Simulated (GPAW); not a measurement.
TiC:

```xyz
2
Lattice="0.0000 2.1657 2.1657 2.1657 0.0000 2.1657 2.1657 2.1657 0.0000" Properties=species:S:1:pos:R:3 pbc="T T T"
Ti    0.0000    0.0000    0.0000
C     2.1657    2.1657    2.1657
```

The cell is a database's computed one.

* Program: GPAW 26.7.0
* Task: relaxation of cell and atoms
* Functional: PBEsol
* Potentials or basis: PAW data sets generated in the run's folder for this functional
* Cutoff: 800 eV
* Basis: pw
* k mesh: 11 × 11 × 11
* Occupations: fermi-dirac, width 0.05 eV
* Spin: no spin polarisation

At the start: pressure -5.9 GPa; volume 10.16 Å³/atom.

Problem. How do energy, volume and symmetry change on relaxing?

Solution. Over 3 steps the energy falls by 3.4 meV/atom and the volume is 9.93 Å³/atom (-2.3 %); space group Fm-3m (No. 225, to 0.05 Å).

The path:
```csv
step,energy change (eV),largest force (eV/Å),pressure (GPa),volume (Å³)
1,0.0000,0.0000,-5.85,20.32
2,-0.0043,0.0000,-3.87,20.16
3,-0.0069,0.0000,0.09,19.85
```

Final structure:
```
CELL_PARAMETERS angstrom
0.00000 2.14910 2.14910
2.14910 0.00000 2.14910
2.14910 2.14910 0.00000
ATOMIC_POSITIONS crystal
Ti 0.00000 0.00000 0.00000
C 0.50000 0.50000 0.50000
```

Caveat: the real-space grid changes only in steps as the cell moves.

Cost: the PBEsol cell relaxation behind this (2 atoms in its input) needed 51 s (wall time) on one thread of Arm Neoverse V1. The host was shared, so the time is rough.
